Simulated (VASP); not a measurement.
# Sr2CdWO6 (Fm-3m) in VASP: notebook

One crystal, Sr2CdWO6, is run at these levels: RPBE; tasks: single point.

All numbers are computed with VASP 6.6.1; they aren't measurements. Logs are shortened: lines on timing, memory, paths and dates and some standing lists are left out, and cuts for length are marked.

## (1) The structure

The structure is cubic, space group Fm-3m (No. 225). Conventional cell: a = 8.355 Å, b = 8.355 Å, c = 8.355 Å, α = 90.00°, β = 90.00°, γ = 90.00°. W (site symmetry m-3m) has 6 O at 1.94 Å as nearest neighbours. Around Cd (site symmetry m-3m) lie 6 O at 2.24 Å. Sr (site symmetry -43m) is surrounded by 12 O at 2.96 Å. Around O (site symmetry 4mm) lie 1 W at 1.94 Å.

The cell comes from a database or a generator and needn't be the stable form of this composition.

## (2) Single point, RPBE

File INCAR:

```
SYSTEM = Sr2CdWO6
PREC = Accurate
ENCUT = 500
EDIFF = 1E-6
ISMEAR = 0
SIGMA = 0.1
LREAL = .False.
LASPH = .True.
NELM = 60
ALGO = Normal
ISIF = 2
LWAVE = .False.
LCHARG = .False.
GGA = RP
```

File KPOINTS:

```
regular mesh
0
Gamma
  6 6 6
  0 0 0
```

File POSCAR:

```
Sr2CdWO6
5.9078
    0.000000000000      0.707111615153      0.707111615153
    0.707111615153      0.000000000000      0.707111615153
    0.707111615153      0.707111615153      0.000000000000
W Cd Sr O
1 1 2 6
Direct
    0.0000000000      0.0000000000      0.0000000000
    0.5000000000      0.5000000000      0.5000000000
    0.7500000000      0.7500000000      0.7500000000
    0.2500000000      0.2500000000      0.2500000000
    0.2323580000      0.7676420000      0.7676420000
    0.2323580000      0.7676420000      0.2323580000
    0.7676420000      0.2323580000      0.2323580000
    0.7676420000      0.7676420000      0.2323580000
    0.2323580000      0.2323580000      0.7676420000
    0.7676420000      0.2323580000      0.7676420000
```

Potentials or basis: VASP PAW PBE potentials, release 64 (W, Cd, Sr_sv, O).

On the command line:

```bash
$ cat potpaw_PBE.64/W/POTCAR potpaw_PBE.64/Cd/POTCAR potpaw_PBE.64/Sr_sv/POTCAR potpaw_PBE.64/O/POTCAR > POTCAR
$ mpirun -np 1 vasp_std > vasp.out
```

OUTCAR:

```text
SYSTEM = Sr2CdWO6
   PREC = Accurate
   ENCUT = 500
   EDIFF = 1E-6
   ISMEAR = 0
   LREAL = .False.
   LASPH = .True.
   NELM = 60
   ISIF = 2
   GGA = RP

 ion  position               nearest neighbor table
   1  0.000  0.000  0.000-   5 1.94   6 1.94   7 1.94   8 1.94   9 1.94  10 1.94   3 3.62   3 3.62
                             3 3.62   4 3.62   3 3.62   4 3.62   4 3.62   4 3.62
   2  0.500  0.500  0.500-   5 2.24   6 2.24   7 2.24   8 2.24   9 2.24  10 2.24   4 3.62   4 3.62
                             3 3.62   4 3.62   4 3.62   3 3.62   3 3.62   3 3.62
   3  0.750  0.750  0.750-   5 2.96   8 2.96  10 2.96   6 2.96   7 2.96   8 2.96   7 2.96   9 2.96
                            10 2.96   5 2.96   6 2.96   9 2.96   1 3.62   2 3.62   2 3.62   1 3.62
   4  0.250  0.250  0.250-   7 2.96   8 2.96  10 2.96   5 2.96   6 2.96   8 2.96   5 2.96   9 2.96
                            10 2.96   6 2.96   7 2.96   9 2.96   1 3.62   2 3.62   1 3.62   1 3.62
   5  0.232  0.768  0.768-   1 1.94   2 2.24   3 2.96   3 2.96   4 2.96   4 2.96
   6  0.232  0.768  0.232-   1 1.94   2 2.24   3 2.96   3 2.96   4 2.96   4 2.96
   7  0.768  0.232  0.232-   1 1.94   2 2.24   3 2.96   3 2.96   4 2.96   4 2.96
   8  0.768  0.768  0.232-   1 1.94   2 2.24   3 2.96   3 2.96   4 2.96   4 2.96
   9  0.232  0.232  0.768-   1 1.94   2 2.24   3 2.96   3 2.96   4 2.96   4 2.96
  10  0.768  0.232  0.768-   1 1.94   2 2.24   3 2.96   3 2.96   4 2.96   4 2.96

  LATTYP: Found a face centered cubic cell.
 ALAT       =     8.3549480000

  Lattice vectors:

 A1 = (   0.0000000000,   4.1774740000,   4.1774740000)
 A2 = (   4.1774740000,   0.0000000000,   4.1774740000)
 A3 = (   4.1774740000,   4.1774740000,   0.0000000000)

Analysis of symmetry for initial positions (statically):
=====================================================================
 Subroutine PRICEL returns:
 Original cell was already a primitive cell.

 Routine SETGRP: Setting up the symmetry group for a
 face centered cubic supercell.

 Subroutine GETGRP returns: Found 48 space group operations
 (whereof 48 operations were pure point group operations)
 out of a pool of 48 trial point group operations.

The static configuration has the point symmetry O_h .

Analysis of symmetry for dynamics (positions and initial velocities):
=====================================================================
 Subroutine PRICEL returns:
 Original cell was already a primitive cell.

 Routine SETGRP: Setting up the symmetry group for a
 face centered cubic supercell.

 Subroutine GETGRP returns: Found 48 space group operations
 (whereof 48 operations were pure point group operations)
 out of a pool of 48 trial point group operations.

The dynamic configuration has the point symmetry O_h .

 Subroutine INISYM returns: Found 48 space group operations
 (whereof 48 operations are pure point group operations),
 and found     1 'primitive' translations

----------------------------------------------------------------------------------------

                                     Primitive cell

  volume of cell :     145.8046

  direct lattice vectors                    reciprocal lattice vectors
     0.000000000  4.177474000  4.177474000    -0.119689554  0.119689554  0.119689554
     4.177474000  0.000000000  4.177474000     0.119689554 -0.119689554  0.119689554
     4.177474000  4.177474000  0.000000000     0.119689554  0.119689554 -0.119689554

  length of vectors
     5.907840387  5.907840387  5.907840387     0.207308389  0.207308389  0.207308389

  position of ions in fractional coordinates (direct lattice)
     0.000000000  0.000000000  0.000000000
     0.500000000  0.500000000  0.500000000
     0.750000000  0.750000000  0.750000000
     0.250000000  0.250000000  0.250000000
     0.232358000  0.767642000  0.767642000
     0.232358000  0.767642000  0.232358000
     0.767642000  0.232358000  0.232358000
     0.767642000  0.767642000  0.232358000
     0.232358000  0.232358000  0.767642000
     0.767642000  0.232358000  0.767642000

  ion indices of the primitive-cell ions
   primitive index   ion index
                 1           1
                 2           2
                 3           3
                 4           4
                 5           5
                 6           6
                 7           7
                 8           8
                 9           9
                10          10

----------------------------------------------------------------------------------------

 KPOINTS: regular mesh

Automatic generation of k-mesh.
 Grid dimensions read from file:
 generate k-points for:    6    6    6

 Generating k-lattice:

  Cartesian coordinates                     Fractional coordinates (reciprocal lattice)
    -0.019948259  0.019948259  0.019948259     0.166666667  0.000000000  0.000000000
     0.019948259 -0.019948259  0.019948259     0.000000000  0.166666667  0.000000000
     0.019948259  0.019948259 -0.019948259     0.000000000  0.000000000  0.166666667

  Length of vectors
     0.034551398  0.034551398  0.034551398

  Shift w.r.t. Gamma in fractional coordinates (k-lattice)
     0.000000000  0.000000000  0.000000000

 Subroutine IBZKPT returns following result:
 ===========================================

 Found     16 irreducible k-points:

 Following reciprocal coordinates:
            Coordinates               Weight
  0.000000  0.000000  0.000000      1.000000
  0.166667  0.000000  0.000000      8.000000
  0.333333  0.000000  0.000000      8.000000
  0.500000  0.000000  0.000000      4.000000
  0.166667  0.166667  0.000000      6.000000
  0.333333  0.166667  0.000000     24.000000
[... 8 lines left out ...]
 -0.333333  0.333333  0.166667     24.000000
 -0.333333  0.500000  0.166667     12.000000
   k-points           NKPTS =     16   k-points in BZ     NKDIM =     16   number of bands    NBANDS=     44
   number of dos      NEDOS =    301   number of ions     NIONS =     10
   total plane-waves  NPLWV = 110592
   dimension x,y,z NGX =    48 NGY =   48 NGZ =   48
   dimension x,y,z NGXF=    96 NGYF=   96 NGZF=   96
   ions per type =               1   1   2   6
   NGX,Y,Z   is equivalent  to a cutoff of  13.51, 13.51, 13.51 a.u.
   NGXF,Y,Z  is equivalent  to a cutoff of  27.01, 27.01, 27.01 a.u.
 SYSTEM =  Sr2CdWO6
   PREC   = accura    normal or accurate (medium, high low for compatibility)
   ISTART =      0    job   : 0-new  1-cont  2-samecut
   ICHARG =      2    charge: 1-file 2-atom 10-const
   ISPIN  =      1    spin polarized calculation?
   LNONCOLLINEAR =      F non collinear calculations
   LSORBIT =      F    spin-orbit coupling
   LASPH  =      T    aspherical Exc in radial PAW
   ENCUT  =  500.0 eV  36.75 Ry    6.06 a.u.  10.77 10.77 10.77*2*pi/ulx,y,z
   NELM   =     60;   NELMIN=  2; NELMDL= -5     # of ELM steps
   EDIFF  = 0.1E-05   stopping-criterion for ELM
   LREAL  =      F    real-space projection
   EDIFFG = 0.1E-04   stopping-criterion for IOM
   NSW    =      0    number of steps for IOM
   IBRION =     -1    ionic relax: 0-MD 1-quasi-New 2-CG
   NFREE  =      0    steps in history (QN), initial steepest desc. (CG)
   ISIF   =      2    stress and relaxation
   ISYM   =      2    0-nonsym 1-usesym 2-fastsym
   POTIM  = 0.5000    time-step for ionic-motion
   TEBEG  =    0.0;   TEEND  =   0.0 temperature during run
   PSTRESS=    0.0 pullay stress
   NELECT =      74.0000    total number of electrons
   NUPDOWN=      -1.0000    fix difference up-down
   EMIN   =  10.00;   EMAX   =-10.00  energy-range for DOS
   EFERMI =   0.00;   METHOD = LEGACY
   ISMEAR =     0;   SIGMA  =   0.10  broadening in eV -4-tet -1-fermi 0-gaus
   EFERMI_NEDOS =   21; number of points for ismear=-14 and -15
   IALGO  =     38    algorithm
   IMIX   =      4    mixing-type and parameters
     AMIX     =   0.40;   BMIX     =  1.00
     AMIX_MAG =   1.60;   BMIX_MAG =  1.00
  volume/ion in A,a.u.               =      14.58        98.39
  Fermi-wavevector in a.u.,A,eV,Ry     =   1.305855  2.467708 23.201437  1.705257
  Thomas-Fermi vector in A             =   2.436696
   LORBIT       =      0    0 simple, 1 ext, 2 COOP (PROOUT), +10 PAW based schemes
   GGA     = RP    functional components
   LHFCALC =     F    Hartree Fock is set to
   AEXX    =    0.0000 exact exchange contribution
   IVDW    =     0    specifies the selected vdW correction
   LEPSILON=     F    determine dielectric tensor
   LRPA    =     F    only Hartree local field effects (RPA)
 non-spin polarized calculation
 Gauss-broadening in eV      SIGMA  =   0.10
  energy-cutoff  :      500.00
  volume of cell :      145.80
 maximum number of plane-waves:      3719
 NGX is ok and might be reduce to    48
   NGX = 21   NGY = 21   NGZ = 21

 number of electron      73.9999996 magnetization

 Free energy of the ion-electron system (eV)
  ---------------------------------------------------
  ext. energy  EPLUGINS =         0.00000000
  ---------------------------------------------------
  free energy    TOTEN  =       -65.95169017 eV

  energy without entropy =      -65.95169017  energy(sigma->0) =      -65.95169017

 E-fermi :   2.6988     XC(G=0): -10.1496

 val. band max:        2.2352113360   @ k =   0.5000   0.0000   0.0000
 cond. band min:       5.1466847556   @ k =   0.5000   0.5000   0.0000
 fundamental gap:      2.9114734196
 Fermi energy:         2.6987550449

 k-point     1 :       0.0000    0.0000    0.0000
  band No.  band energies     occupation
      1     -31.6936      2.00000
      2     -31.6730      2.00000
      3     -15.2322      2.00000
      4     -14.4677      2.00000
      5     -14.4677      2.00000
      6     -13.9767      2.00000
[... 36 lines left out ...]
     43       7.2578      0.00000
     44       8.1403      0.00000
[... 664 lines left out ...]
      4     -14.8288      2.00000
      5     -14.4850      2.00000
      6     -14.3466      2.00000
[... 36 lines left out ...]
     43       8.8834      0.00000
     44       9.1899      0.00000

------------------------ aborting loop because EDIFF is reached ----------------------------------------

  FORCE on cell =-STRESS in cart. coord.  units (eV):
  Direction    XX          YY          ZZ          XY          YZ          ZX
  --------------------------------------------------------------------------------------
  -------------------------------------------------------------------------------------
  Total        1.3645470      1.3645470      1.3645470      0.0000000      0.0000000     -0.0000000
  in kB       14.9943562     14.9943562     14.9943562      0.0000000      0.0000000     -0.0000000
  external PRESSURE =      14.9943562 kB  Pullay stress =       0.0000000 kB

 VOLUME and BASIS-vectors are now :
 -----------------------------------------------------------------------------
  energy-cutoff  :      500.00
  volume of cell :      145.80
      direct lattice vectors                 reciprocal lattice vectors
     0.000000000  4.177474000  4.177474000    -0.119689554  0.119689554  0.119689554
     4.177474000  0.000000000  4.177474000     0.119689554 -0.119689554  0.119689554
     4.177474000  4.177474000  0.000000000     0.119689554  0.119689554 -0.119689554

 POSITION                                       TOTAL-FORCE (eV/Angst)
 -----------------------------------------------------------------------------------
      0.00000      0.00000      0.00000        -0.000000      0.000000      0.000000
      4.17747      4.17747      4.17747        -0.000000      0.000000      0.000000
      6.26621      6.26621      6.26621        -0.000000      0.000000      0.000000
      2.08874      2.08874      2.08874         0.000000      0.000000      0.000000
      6.41361      4.17747      4.17747         0.392879      0.000000      0.000000
      4.17747      1.94134      4.17747        -0.000000     -0.392879      0.000000
      1.94134      4.17747      4.17747        -0.392879      0.000000      0.000000
      4.17747      4.17747      6.41361        -0.000000      0.000000      0.392879
      4.17747      4.17747      1.94134        -0.000000      0.000000     -0.392879
      4.17747      6.41361      4.17747        -0.000000      0.392879      0.000000
 -----------------------------------------------------------------------------------
    total drift:                                0.000000     -0.000000      0.000000

  FREE ENERGIE OF THE ION-ELECTRON SYSTEM (eV)
  ---------------------------------------------------
  free  energy   TOTEN  =       -65.9516901710 eV

  energy  without entropy=      -65.9516901710  energy(sigma->0) =      -65.95169017
```

It took 5.7 min on 1 thread of AMD EPYC, shared host; peak memory 0.34 GiB.

What came out:

| Property | Result |
| --- | --- |
| Free energy | -65.9517 eV |
| Pressure | 1.5 GPa |
| Largest force | 0.393 eV/Å |
| Band gap on the k mesh | 2.91 eV, indirect (least direct gap 3.04 eV) |

Forces in eV/Å, atoms in the order of the input:
```
W    0.000  0.000  0.000
Cd   0.000  0.000  0.000
Sr   0.000  0.000  0.000
Sr   0.000  0.000  0.000
O    0.393  0.000  0.000
O    0.000 -0.393  0.000
O   -0.393  0.000  0.000
O    0.000  0.000  0.393
O    0.000  0.000 -0.393
O    0.000  0.393  0.000
```

Caveat: the PAW data sets were made with another functional, which shifts forces and pressure a little; spin-orbit coupling is left out, which moves the levels of the heavy elements.

[end of part 1 of 2]
